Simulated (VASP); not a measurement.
# HfH3 (P1) in VASP: settings compared

One crystal, HfH3, is run at these levels: LDA, vdW-DF; tasks: equation of state, density of states.

All numbers are computed with VASP 6.6.1; they aren't measurements. Logs are shortened: lines on timing, memory, paths and dates and some standing lists are left out, and cuts for length are marked.

## 1. Starting point

The typed cell holds 8 atoms: a = 3.005 Å, b = 3.852 Å, c = 5.589 Å, α = 76.62°, β = 73.75°, γ = 65.56°.

The cell comes from a database or a generator and needn't be the stable form of this composition.

## 2. Equation of state, LDA

run.py

```python
from ase.calculators.vasp import Vasp
from ase.eos import EquationOfState
from ase.io import Trajectory
from ase.io import read
from ase.units import GPa

atoms = read('POSCAR')
calc = Vasp(
    directory='calc',
    xc='lda',
    pp='LDA',
    setups='recommended',
    prec='Accurate',
    encut=520,
    ediff=1e-07,
    ismear=-5,
    sigma=0.5,
    lreal=False,
    lasph=True,
    nelm=80,
    algo='Normal',
    isif=2,
    lwave=False,
    lcharg=False,
    kpts=[10, 8, 5],
    gamma=True,
)
atoms.calc = calc
cell = atoms.cell.copy()
volumes, energies = [], []
traj = Trajectory('eos.traj', 'w')
for x in [0.94, 0.96, 0.98, 1.0, 1.02, 1.04, 1.06]:
    atoms.set_cell(cell * x ** (1 / 3), scale_atoms=True)
    volumes.append(atoms.get_volume())
    energies.append(atoms.get_potential_energy())
    traj.write(atoms)
    print(f'{x:5.2f} {volumes[-1]:12.5f} {energies[-1]:14.6f}')

v0, e0, B = EquationOfState(volumes, energies, eos='sj').fit()
print(f'V0 = {v0:.4f} A^3, E0 = {e0:.6f} eV, B = {B / GPa:.2f} GPa')
```

POSCAR

```
HfH3
1.0
    0.0069268900      3.0042163100     -0.0414195700
    1.5693240800      1.5467335100     -3.1597034800
   -4.4386396200      1.5328797300     -3.0311644600
Hf H
2 6
Direct
    0.0100176700      0.4888441400      0.4996368700
    0.0036748900      0.0021054900      0.9937706000
    0.7398688700      0.1346203100      0.3827098700
    0.7563599000      0.6288266500      0.8719587500
    0.2501618100      0.3807542200      0.1239072900
    0.2444335400      0.8734116600      0.6247927200
    0.5043552300      0.7440583300      0.2508666800
    0.4911281000      0.2473791900      0.7523572100
```

Potentials or basis: VASP PAW LDA potentials, release 64 (Hf_pv, H).

Run with:

```
$ python run.py
```

The program printed:

```text
0.94     52.67878     -44.907821
 0.96     53.79961     -44.931193
 0.98     54.92043     -44.930838
 1.00     56.04126     -44.908956
 1.02     57.16208     -44.867558
 1.04     58.28291     -44.808451
 1.06     59.40373     -44.733269
V0 = 54.3376 A^3, E0 = -44.933843 eV, B = 156.78 GPa
```

OUTCAR:

```text
ENCUT = 520.000000
   EDIFF = 1.00e-07
   PREC = Accurate
   ISIF = 2
   ISMEAR = -5
   NELM = 80
   LASPH = .TRUE.
   LREAL = .FALSE.

 ion  position               nearest neighbor table
   1  0.010  0.489  0.500-   3 2.10   8 2.13   5 2.14   4 2.16   7 2.17   7 2.17   3 2.18   8 2.20
                             6 2.22   6 2.22   6 2.23   3 2.31   2 3.02   2 3.11   2 3.75   2 3.76
   2  0.004  0.002  0.994-   8 2.12   6 2.13   8 2.15   4 2.17   5 2.19   7 2.19   7 2.20   4 2.21
                             3 2.24   5 2.24   4 2.25   5 2.26   1 3.02   1 3.11   1 3.75   1 3.76
   3  0.740  0.135  0.383-   1 2.10   1 2.18   2 2.24   1 2.31
   4  0.756  0.629  0.872-   1 2.16   2 2.17   2 2.21   2 2.25
   5  0.250  0.381  0.124-   1 2.14   2 2.19   2 2.24   2 2.26
   6  0.244  0.873  0.625-   2 2.13   1 2.22   1 2.22   1 2.23
   7  0.504  0.744  0.251-   1 2.17   1 2.17   2 2.19   2 2.20
   8  0.491  0.247  0.752-   2 2.12   1 2.13   2 2.15   1 2.20

  Warning from LATTYP: Got some problem with cell dimensions!
  Tried to take original basis but could not verify dimensions!
  LATTYP: Found a triclinic cell.
 ALAT       =     3.8542221955
 B/A-ratio  =     2.2123295937
 C/A-ratio  =     3.6614183700
 COS(alpha) =     0.0027328699
 COS(beta)  =     0.6380697173
 COS(gamma) =     0.7609910107

  Lattice vectors:

 A1 = (  -1.5930402086,   1.4860681513,   3.1794422586)
 A2 = (  -7.7188370338,   1.4719426596,   3.3105022916)
 A3 = (   5.8723700699,   2.9093861178,  12.4978808931)

Analysis of symmetry for initial positions (statically):
=====================================================================
 Subroutine PRICEL returns:
 Original cell was already a primitive cell.

 Routine SETGRP: Setting up the symmetry group for a
 triclinic supercell.

 Subroutine GETGRP returns: Found  1 space group operations
 (whereof  1 operations were pure point group operations)
 out of a pool of  2 trial point group operations.

The static configuration has the point symmetry C_1 .

Analysis of symmetry for dynamics (positions and initial velocities):
=====================================================================
 Subroutine PRICEL returns:
 Original cell was already a primitive cell.

 Routine SETGRP: Setting up the symmetry group for a
 triclinic supercell.

 Subroutine GETGRP returns: Found  1 space group operations
 (whereof  1 operations were pure point group operations)
 out of a pool of  2 trial point group operations.

The dynamic configuration has the point symmetry C_1 .

 Subroutine INISYM returns: Found  1 space group operations
 (whereof  1 operations are pure point group operations),
 and found     1 'primitive' translations

----------------------------------------------------------------------------------------

                                     Primitive cell

  volume of cell :      59.4037

  direct lattice vectors                    reciprocal lattice vectors
     0.007062746  3.063137471 -0.042231925     0.002713348  0.328693354  0.162249132
     1.600102955  1.577069320 -3.221674183     0.158255543 -0.003584909 -0.233552012
    -4.525693871  1.562943828 -3.090614150    -0.165003576 -0.000754524 -0.082321375

  length of vectors
     3.063436728  3.927678913  5.698823935     0.366567135  0.282142182  0.184400537

  position of ions in fractional coordinates (direct lattice)
     0.010017670  0.488844140  0.499636870
     0.003674890  0.002105490  0.993770600
     0.739868870  0.134620310  0.382709870
     0.756359900  0.628826650  0.871958750
     0.250161810  0.380754220  0.123907290
     0.244433540  0.873411660  0.624792720
     0.504355230  0.744058330  0.250866680
     0.491128100  0.247379190  0.752357210

  ion indices of the primitive-cell ions
   primitive index   ion index
                 1           1
                 2           2
                 3           3
                 4           4
                 5           5
                 6           6
                 7           7
                 8           8

----------------------------------------------------------------------------------------

 KPOINTS: KPOINTS created by Atomic Simulation Env

Automatic generation of k-mesh.
 Grid dimensions read from file:
 generate k-points for:   10    8    5

 Generating k-lattice:

  Cartesian coordinates                     Fractional coordinates (reciprocal lattice)
     0.000271335  0.032869335  0.016224913     0.100000000  0.000000000  0.000000000
     0.019781943 -0.000448114 -0.029194002     0.000000000  0.125000000 -0.000000000
    -0.033000715 -0.000150905 -0.016464275    -0.000000000  0.000000000  0.200000000

  Length of vectors
     0.036656713  0.035267773  0.036880107

  Shift w.r.t. Gamma in fractional coordinates (k-lattice)
     0.000000000  0.000000000  0.000000000

 TETIRR: Found   1200 inequivalent tetrahedra from     2400

 Subroutine IBZKPT returns following result:
 ===========================================

 Found    202 irreducible k-points:

 Following reciprocal coordinates:
            Coordinates               Weight
  0.000000  0.000000  0.000000      1.000000
  0.100000  0.000000  0.000000      2.000000
  0.200000  0.000000  0.000000      2.000000
  0.300000  0.000000 -0.000000      2.000000
  0.400000  0.000000 -0.000000      2.000000
  0.500000  0.000000  0.000000      1.000000
[... 16 lines left out ...]
 -0.400000  0.250000  0.000000      2.000000
 -0.300000  0.250000  0.000000      2.000000
 [... further k-points ...]
   k-points           NKPTS =    202   k-points in BZ     NKDIM =    202   number of bands    NBANDS=     18
   number of dos      NEDOS =    301   number of ions     NIONS =      8
   total plane-waves  NPLWV =  30240
   dimension x,y,z NGX =    24 NGY =   30 NGZ =   42
   dimension x,y,z NGXF=    48 NGYF=   60 NGZF=   84
   ions per type =               2   6
   NGX,Y,Z   is equivalent  to a cutoff of  13.02, 12.70, 12.25 a.u.
   NGXF,Y,Z  is equivalent  to a cutoff of  26.05, 25.40, 24.50 a.u.
 SYSTEM =  unknown system
   PREC   = accura    normal or accurate (medium, high low for compatibility)
   ISTART =      0    job   : 0-new  1-cont  2-samecut
   ICHARG =      2    charge: 1-file 2-atom 10-const
   ISPIN  =      1    spin polarized calculation?
   LNONCOLLINEAR =      F non collinear calculations
   LSORBIT =      F    spin-orbit coupling
   LASPH  =      T    aspherical Exc in radial PAW
   ENCUT  =  520.0 eV  38.22 Ry    6.18 a.u.   5.70  7.30 10.60*2*pi/ulx,y,z
   NELM   =     80;   NELMIN=  2; NELMDL=  0     # of ELM steps
   EDIFF  = 0.1E-06   stopping-criterion for ELM
   LREAL  =      F    real-space projection
   EDIFFG = 0.1E-05   stopping-criterion for IOM
   NSW    =      0    number of steps for IOM
   IBRION =     -1    ionic relax: 0-MD 1-quasi-New 2-CG
   NFREE  =      0    steps in history (QN), initial steepest desc. (CG)
   ISIF   =      2    stress and relaxation
   ISYM   =      2    0-nonsym 1-usesym 2-fastsym
   POTIM  = 0.5000    time-step for ionic-motion
   TEBEG  =    0.0;   TEEND  =   0.0 temperature during run
   PSTRESS=    0.0 pullay stress
   NELECT =      26.0000    total number of electrons
   NUPDOWN=      -1.0000    fix difference up-down
   EMIN   =  10.00;   EMAX   =-10.00  energy-range for DOS
   EFERMI =   0.00;   METHOD = LEGACY
   ISMEAR =    -5;   SIGMA  =   0.50  broadening in eV -4-tet -1-fermi 0-gaus
   EFERMI_NEDOS =   21; number of points for ismear=-14 and -15
   IALGO  =     38    algorithm
   IMIX   =      4    mixing-type and parameters
     AMIX     =   0.40;   BMIX     =  1.00
     AMIX_MAG =   1.60;   BMIX_MAG =  1.00
  volume/ion in A,a.u.               =       7.43        50.11
  Fermi-wavevector in a.u.,A,eV,Ry     =   1.242972  2.348877 21.020723  1.544980
  Thomas-Fermi vector in A             =   2.377303
   LORBIT       =      0    0 simple, 1 ext, 2 COOP (PROOUT), +10 PAW based schemes
   GGA     = CA    functional components
   LHFCALC =     F    Hartree Fock is set to
   AEXX    =    0.0000 exact exchange contribution
   IVDW    =     0    specifies the selected vdW correction
   LEPSILON=     F    determine dielectric tensor
   LRPA    =     F    only Hartree local field effects (RPA)
 non-spin polarized calculation
 Fermi weights with tetrahedron method with Bloechl corrections
  energy-cutoff  :      520.00
  volume of cell :       59.40
 maximum number of plane-waves:      1617
   NGX = 11   NGY = 15   NGZ = 21

 number of electron      26.0000001 magnetization

 Free energy of the ion-electron system (eV)
  ---------------------------------------------------
  ext. energy  EPLUGINS =         0.00000000
  ---------------------------------------------------
  free energy    TOTEN  =       -44.73326910 eV

  energy without entropy =      -44.73326910  energy(sigma->0) =      -44.73326910

 E-fermi :   5.2838     XC(G=0): -11.5235

 val. band max:        5.5225614009   @ k =  -0.3000   0.1250   0.2000
 cond. band min:       5.1794976179   @ k =  -0.3000  -0.0000   0.4000
 fundamental gap:     -0.3430637830
 Fermi energy:         5.2837680526

 k-point     1 :       0.0000    0.0000    0.0000
  band No.  band energies     occupation
      1     -26.5813      2.00000
      2     -26.4083      2.00000
      3     -26.3678      2.00000
      4     -25.9164      2.00000
      5     -25.9068      2.00000
      6     -25.8673      2.00000
[... 481 lines left out ...]
      5     -26.2727      2.00000
      6     -25.9801      2.00000
[... 10 lines left out ...]
     17       6.9066      0.00000
     18       7.7246      0.00000

 [... further k-points ...]

------------------------ aborting loop because EDIFF is reached ----------------------------------------

  FORCE on cell =-STRESS in cart. coord.  units (eV):
  Direction    XX          YY          ZZ          XY          YZ          ZX
  --------------------------------------------------------------------------------------
  -------------------------------------------------------------------------------------
  Total       -3.3033346     -3.6009233     -6.4446106     -0.0233671      0.4226641      0.6390036
  in kB      -89.0941977    -97.1204588   -173.8175144     -0.6302327     11.3996675     17.2345592
  external PRESSURE =    -120.0107236 kB  Pullay stress =       0.0000000 kB

 VOLUME and BASIS-vectors are now :
 -----------------------------------------------------------------------------
  energy-cutoff  :      520.00
  volume of cell :       59.40
      direct lattice vectors                 reciprocal lattice vectors
     0.007062746  3.063137471 -0.042231925     0.002713348  0.328693354  0.162249132
     1.600102955  1.577069320 -3.221674183     0.158255543 -0.003584909 -0.233552012
    -4.525693871  1.562943828 -3.090614150    -0.165003576 -0.000754524 -0.082321375

 POSITION                                       TOTAL-FORCE (eV/Angst)
 -----------------------------------------------------------------------------------
     -1.47893      1.58253     -3.11950         0.257849     -0.069724     -0.187601
     -4.49411      1.56778     -3.07830        -0.389048     -0.071399     -0.115269
     -1.51140      3.07678     -1.64776         0.088438      0.040409      0.180423
     -2.93469      4.67136     -4.75271        -0.021197     -0.072550      0.049660
      0.05025      1.56042     -1.62018        -0.019006      0.025280      0.109399
     -1.42835      3.10268     -4.75516        -0.000915      0.076543      0.003136
      0.05879      3.11043     -3.19375         0.059075     -0.022913     -0.047083
     -3.00564      3.07042     -3.14296         0.024804      0.094354      0.007334
 -----------------------------------------------------------------------------------
    total drift:                                0.000031      0.000114     -0.000078

  FREE ENERGIE OF THE ION-ELECTRON SYSTEM (eV)
  ---------------------------------------------------
  free  energy   TOTEN  =       -44.7332690954 eV

  energy  without entropy=      -44.7332690954  energy(sigma->0) =      -44.73326910
```

INCAR:

```text
ENCUT = 520.000000
SIGMA = 0.500000
EDIFF = 1.00e-07
ALGO = Normal
PREC = Accurate
ISIF = 2
ISMEAR = -5
NELM = 80
LASPH = .TRUE.
LCHARG = .FALSE.
LWAVE = .FALSE.
LREAL = .FALSE.
```

Wall time 15 min (1 thread of AMD EPYC 9R45 (Zen 5), shared host); peak memory 0.28 GiB.

What came out:

```yaml
Equilibrium_volume: 6.79 Å³/atom
Bulk_modulus_at_fixed_shape_and_positions: 157 GPa
Pressure_derivative_of_the_bulk_modulus: 3.7
```

Energy against volume, from the lowest point:
```tsv
volume (Å³/atom)	energy (meV/atom)
6.585	2.92
6.725	0.00
6.865	0.04
7.005	2.78
7.145	7.95
7.285	15.34
7.425	24.74
```

Caveat: the cell was scaled at fixed shape and fractional positions, which overstates the stiffness of a crystal with free parameters, most of all of layers and chains.

## 3. Density of states, vdW-DF

POSCAR is that of step 2.

INCAR.step1

```
SYSTEM = HfH3
PREC     = Accurate       ! precision mode
ENCUT    = 520            ! plane-wave cutoff, eV
EDIFF    = 1E-6           ! SCF threshold, eV
ISMEAR   = -5             ! smearing method
SIGMA    = 0.05           ! smearing width, eV
LREAL    = .FALSE.        ! projectors in reciprocal space
LASPH    = .TRUE.         ! aspherical terms in the spheres
NELM     = 80             ! most SCF steps
ALGO     = Fast           ! electronic algorithm
ISIF     = 2              ! what is computed and relaxed
LWAVE    = .FALSE.        ! write WAVECAR
LCHARG   = .TRUE.         ! write CHGCAR
LMAXMIX  = 4              ! l up to which the mixer works
GGA      = RE             ! functional
LUSE_VDW = .TRUE.       
AGGAC    = 0.0          
NBANDS   = 23             ! bands
```

KPOINTS.step1

```
regular mesh
0
G
  10 8 5
  0 0 0
```

INCAR.step2

```
SYSTEM = HfH3
PREC     = Accurate       ! precision mode
ENCUT    = 520            ! plane-wave cutoff, eV
EDIFF    = 1E-6           ! SCF threshold, eV
ISMEAR   = -5             ! smearing method
SIGMA    = 0.05           ! smearing width, eV
LREAL    = .FALSE.        ! projectors in reciprocal space
LASPH    = .TRUE.         ! aspherical terms in the spheres
NELM     = 80             ! most SCF steps
ALGO     = Fast           ! electronic algorithm
ISIF     = 2              ! what is computed and relaxed
LWAVE    = .FALSE.        ! write WAVECAR
LCHARG   = .FALSE.        ! write CHGCAR
LMAXMIX  = 4              ! l up to which the mixer works
GGA      = RE             ! functional
LUSE_VDW = .TRUE.       
AGGAC    = 0.0          
LORBIT   = 10             ! projections on sites
NBANDS   = 23             ! bands
NEDOS    = 1001           ! points of the DOS
ICHARG   = 11             ! starting density
```

KPOINTS.step2

```
regular mesh
0
G
  15 12 8
  0 0 0
```

Potentials or basis: VASP PAW PBE potentials, release 64 (Hf_pv, H).

Run with:

```
$ cat potpaw_PBE.64/Hf_pv/POTCAR potpaw_PBE.64/H/POTCAR > POTCAR
$ cp INCAR.step1 INCAR
$ cp KPOINTS.step1 KPOINTS
$ mpirun -np 1 vasp_std > vasp.out
$ cp INCAR.step2 INCAR
$ cp KPOINTS.step2 KPOINTS
$ mpirun -np 1 vasp_std > vasp.out
```

Wall time 11 min (1 thread of AMD EPYC 9R45 (Zen 5), shared host); peak memory 0.96 GiB.

It converged, with:

```yaml
Valence_electrons_inside_the_program's_atomic_spheres: Hf 8.40, 8.38; H 0.60, 0.59
```

Levels at points of the mesh, in eV from the Fermi level:
```
           k point  band 10  band 11  band 12  band 13  band 14  band 15  band 16  band 17
(0.00, 0.00, 0.00)    -4.68    -2.73    -2.49    -2.25    -0.93     0.90     1.11     1.16
(0.00, 0.50, 0.00)    -6.39    -5.16    -5.02     1.93     2.07     2.15     2.31     2.50
(0.00, 0.00, 0.50)    -4.75    -4.01    -3.75    -1.43    -1.25     1.70     1.75     2.48
(0.00, 0.50, 0.50)    -7.23    -5.15    -2.51    -1.98     0.96     1.98     2.91     3.20
```

States per cell in windows of 1 eV (zero at the Fermi level; states under -8 eV left out):
```csv
from (eV),total,Hf2_d,Hf1_d,Hf2_p,Hf1_p,H7_s,H3_s
-8.0,1.80,0.16,0.17,0.08,0.09,0.10,0.08
-7.0,2.16,0.21,0.22,0.10,0.11,0.12,0.10
-6.0,1.82,0.20,0.22,0.06,0.06,0.05,0.10
-5.0,2.25,0.29,0.29,0.07,0.07,0.09,0.12
-4.0,0.95,0.12,0.12,0.02,0.02,0.07,0.04
-3.0,0.11,0.02,0.02,0.00,0.00,0.00,0.00
-2.0,0.81,0.25,0.24,0.02,0.02,0.01,0.01
-1.0,1.15,0.35,0.34,0.03,0.03,0.01,0.01
0.0,1.99,0.59,0.58,0.05,0.05,0.01,0.01
1.0,3.98,1.33,1.30,0.09,0.09,0.02,0.01
2.0,3.39,1.13,1.10,0.12,0.12,0.01,0.01
3.0,2.31,0.77,0.75,0.08,0.08,0.02,0.03
4.0,1.96,0.50,0.51,0.10,0.10,0.03,0.04
5.0,2.63,0.63,0.65,0.12,0.12,0.06,0.06
6.0,2.23,0.62,0.65,0.08,0.08,0.04,0.05
7.0,1.36,0.24,0.25,0.07,0.06,0.04,0.03
```

Caveat: the PAW data sets were made with another functional, which shifts forces and pressure a little; tetrahedron occupations give inexact forces and stress in metals.
